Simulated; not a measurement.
TeO₂ (P4_32_12) from a database structure was relaxed with 3 functionals in a plane-wave code, cell and atoms free, the symmetry of the start kept (meshes: PBE 6×6×4, r2SCAN 6×6×4, PBEsol 6×6×4). No spin polarisation and no zero-point or thermal motion.

The r2SCAN result:
Space group P4_32_12 (No. 96). a = 4.845 Å, b = 4.845 Å, c = 7.704 Å, α = 90.00°, β = 90.00°, γ = 90.00°
```tsv
atom	site	symmetry	x	y	z
Te	4a	..2	0.0299	0.0299	0.0000
O	8b	1	0.2619	0.1389	0.1840
```

The symmetry is P4_32_12 (No. 96, tetragonal); conventional cell a = 4.845 Å, c = 7.704 Å, 15.07 Å³ an atom. Te is surrounded by 4 O at 1.88–2.13 Å; O is surrounded by 2 Te at 1.88–2.13 Å.

(1) Order the functionals by the relaxed volume, smallest first.
A. PBE
B. r2SCAN
C. PBEsol

(2) How does the cell change with PBEsol?

(3) What lattice does PBE give?

(4) Held at the r2SCAN cell, what mean stress does PBE find, and does its sign point to its own minimum?

## Answers

(1) C (14.57 Å³/atom), B (15.07 Å³/atom), A (15.91 Å³/atom).

(2) a = 4.838 Å, c = 7.469 Å; the volume differs by -3.3 % from r2SCAN's. Te has 4 O at 1.91–2.14 Å; O has 2 Te at 1.91–2.14 Å.

(3) a = 4.994 Å, c = 7.655 Å; the volume differs by +5.6 % from r2SCAN's. Te is surrounded by 4 O at 1.91–2.17 Å; O is surrounded by 2 Te at 1.91–2.17 Å.

(4) Yes. PBE +5.49 GPa, and its relaxed volume is +5.6 % from r2SCAN's. Compression counts positive, so a positive stress asks for a larger cell.

Wall time of the runs with 12 atoms in the input: PBE band structure, 12 s; PBE relaxation, 16 s; PBEsol relaxation, 17 s; r2SCAN relaxation, 18 s. They ran on one NVIDIA H100 GPU, with 2 threads of AMD EPYC 7R13 (Zen 3). Each time covers all that its run computed. The hosts were shared with other jobs. The program was a development build.
